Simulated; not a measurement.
Space group Fm-3m (No. 225). a = 5.689 Å, b = 5.689 Å, c = 5.689 Å, α = 90.00°, β = 90.00°, γ = 90.00°
```json
{"atom": "Y", "site": "4a", "symmetry": "m-3m", "x": "0.0000", "y": "0.0000", "z": "0.0000"}
{"atom": "Se", "site": "4b", "symmetry": "m-3m", "x": "0.5000", "y": "0.0000", "z": "0.0000"}
```

Equation of state of this YSe structure (not necessarily the ground state), with shape and atoms relaxed at each volume where symmetry leaves them free. It has no gap at any of these volumes. Computed with an electronic-structure code, DFT PBEsol, scalar-relativistic, plane waves, PAW.

Cutoff 420 eV; k points 12×12×12 on the computed 2-atom cell (Γ-centred); Gaussian smearing, width 0.10 eV; no spin polarisation.

```csv
V (Å³/atom),E − E(largest V) (meV/atom),P (GPa)
20.253,60.39,14.74
20.944,7.17,10.11
21.634,-27.66,6.19
22.325,-46.87,2.85
23.015,-52.80,0.01
23.706,-47.43,-2.40
24.396,-32.45,-4.46
25.317,0.00,-6.72
```

Q: Fit a third-order Birch–Murnaghan equation to E(V).

A: V0 = 23.01 Å³/atom, B0 = 87 GPa, B0' = 4.4.

Spin polarisation was left out, and a magnetic state may lie lower.

Wall time of the runs with 2 atoms in the input, where recorded: PBEsol single point (7 runs), 3.1 to 3.5 s each; PBEsol cell relaxation, 20 s. They ran on one thread of Arm Neoverse V1. Each time covers all that its run computed. The hosts were shared, so the times are rough. The program was a development build.
